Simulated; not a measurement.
# YAu: relaxed, then solved by several methods

Aim: relax YAu, then solve it with and without frozen cores. The runs shown use PAW. Its runs: cell and atoms relaxed (PAW); the reference run (PAW); spin-orbit coupling on (PAW).

Computed with an electronic-structure code (DFT PBE, with the methods named in each step, unless a step's input says otherwise).

**1. Starting point**

The structure is cubic, space group Pm-3m (No. 221). Conventional cell: a = 3.559 Å, b = 3.559 Å, c = 3.559 Å, α = 90.00°, β = 90.00°, γ = 90.00°. Y (site symmetry m-3m) has 8 Au at 3.08 Å as nearest neighbours. Au (site symmetry m-3m) has 8 Y at 3.08 Å as nearest neighbours.

Structure file:

```xyz
2
Lattice="3.5590 0.0000 0.0000 0.0000 3.5590 0.0000 0.0000 0.0000 3.5590" Properties=species:S:1:pos:R:3 pbc="T T T"
Y     1.7795    1.7795    1.7795
Au    0.0000    0.0000    0.0000
```

Atoms are numbered in the order of the input: Y1, Au2.

**2. Cell and atoms relaxed, PAW**

File input.yaml:

```yaml
crystal:
  lattice:
    - [3.559, 0.0, 0.0]
    - [0.0, 3.559, 0.0]
    - [0.0, 0.0, 3.559]
  atoms:
    - { symbol: "Y", position: [0.5, 0.5, 0.5] }
    - { symbol: Au, position: [0.0, 0.0, 0.0] }
kpoints:
  mp_grid: { grid: [12, 12, 12] }
scf:
  occupations: { method: fermi_dirac, width: 0.05 }
hamiltonian:
  xc: pbe
  pseudopotentials: { kind: paw }
output:
  forces: true
  stress: true
relax:
  f_tol: 0.005
  max_steps: 50
  cell: {}
```

Run with:

```
dft run input.yaml --threads 1 --pin off --max-ram 2048MiB --backend cpu --events-out ev --progress --plain --runs-dir out
```

The runs that follow: The relaxed cell, PAW; Spin-orbit coupling on, PAW.

Before running it: what results should come out? Wanted: volume, relaxed; gap.

As calculated:

| quantity | value |
| --- | --- |
| volume, relaxed (PAW) | 23.417 Å³/atom, Pm-3m |
| gap (PAW) | none |

Relaxing changes the volume by +3.9 %, to 23.42 Å³/atom. There is no gap at this level; the crystal is a metal here.

Timing: 3 timed runs behind this (inputs of 2 atoms) took 7 to 59 s of wall time each, on one thread of Arm Neoverse V1. The hosts were shared, and the program was a development build.
